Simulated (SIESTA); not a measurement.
HfN in SIESTA: the effect of strain zz

Crystal: HfN.

```
CELL_PARAMETERS angstrom
0.00000 2.25600 2.16576
2.25600 0.00000 2.16576
2.25600 2.25600 0.00000
ATOMIC_POSITIONS crystal
Hf 0.00000 0.00000 0.00000
N 0.50000 0.50000 0.50000
```

The cell isn't the ideal one: cell strained along z.

Alike in all runs:

- Program: SIESTA 5.4.2
- Task: single point
- Functional: PBE
- Potentials or basis: PseudoDojo 0.4 standard (PBE files)
- Basis: DZP (energy shift 0.003 Ry; two zetas on semicore shells)
- Grid cutoff: 800 Ry
- Energy shift: 0.003 Ry
- k mesh: 10 × 10 × 10
- Occupations: fermi-dirac, width 0.05 eV
- Spin: no spin polarisation

| strain zz | pressure (GPa) |
| --- | --- |
| -0.04 | 25.6 |
| -0.02 | 17.1 |
| -0.01 | ? |
| 0 | 10.3 |
| 0.01 | 7.3 |
| 0.02 | 4.5 |
| 0.04 | -0.1 |

Q: What does the run with strain zz -0.01 give?

A: Pressure 13.5 GPa.

Worked out: A parabola through the other rows of the pressure, of slope -351 GPa per unit of strain zz there, gives 13.6 GPa, against the run's 13.5.

Caveats: short orbitals over semicore shells can move pressures by several GPa; the basis of atomic orbitals isn't converged, which shifts pressures, moduli and gaps.

Cost: 7 timed runs behind this (PBE single point; inputs of 2 atoms) took 1.8 to 2.2 min of wall time each (median 1.9 min), on one thread of Intel Xeon Platinum 8259CL (Skylake/Cascade Lake). Launch command of the longest: `siesta HfN.fdf > HfN.out 2>&1`. The hosts were shared with other jobs.
